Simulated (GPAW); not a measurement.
NiPt:

```
Pt Ni
1.0
     2.70994    0.00000    0.00000
     0.00000    2.70994    0.00000
     0.00000    0.00000    3.57832
Pt Ni
1 1
Direct
  0.00000 0.00000 0.00000
  0.50000 0.50000 0.50000
```

The cell comes from a database or a generator and needn't be the stable form of this composition.

* Program: GPAW 26.7.0
* Task: relaxation of cell and atoms
* Functional: PBEsol
* Dispersion: D3(BJ)
* Potentials or basis: PAW data sets generated in the run's folder for this functional
* Cutoff: 600 eV
* Basis: pw
* k mesh: 7 × 7 × 5
* Occupations: fermi-dirac, width 0.05 eV
* Spin: collinear spin, ferromagnetic start
* Starting moments: [0.0, 1.0] μB

At the start: pressure -10.9 GPa; volume 13.14 Å³/atom.

Problem. Where does the relaxation end?

Solution. Over 8 steps the energy falls by 24.2 meV/atom and the volume is 12.56 Å³/atom (-4.4 %); space group P4/mmm (No. 123, to 0.05 Å); moment 0.90 μB per cell.

Step by step:
| step | energy change (eV) | largest force (eV/Å) | pressure (GPa) | volume (Å³) |
| --- | --- | --- | --- | --- |
| 1 | 0.0000 | 0.0000 | -10.89 | 26.28 |
| 2 | -0.0290 | 0.0000 | -6.81 | 25.78 |
| 3 | -0.0457 | 0.0000 | 1.01 | 24.99 |
| 4 | -0.0462 | 0.0000 | 0.20 | 25.07 |
| 5 | -0.0468 | 0.0000 | -0.35 | 25.12 |
| 6 | -0.0480 | 0.0000 | -0.82 | 25.18 |
| 7 | -0.0484 | 0.0000 | -0.53 | 25.16 |
| 8 | -0.0484 | 0.0000 | -0.11 | 25.12 |

Final structure:
```
CELL_PARAMETERS angstrom
2.64699 0.00000 0.00000
0.00000 2.64699 0.00000
0.00000 0.00000 3.58559
ATOMIC_POSITIONS crystal
Pt 0.00000 0.00000 0.00000
Ni 0.50000 0.50000 0.50000
```

Caveat: each step starts from the last one's moments, so a moment once lost doesn't come back; the stock nickel data set gives pressures a few GPa off other programs; the real-space grid changes only in steps as the cell moves; pairwise dispersion overbinds metals, which lowers pressure and volume.

Cost: the PBEsol+D3(BJ) cell relaxation behind this (2 atoms in its input) took 3 min (wall time) on one thread of Intel Xeon Platinum 8375C (Ice Lake). The host was shared, so the time is rough.
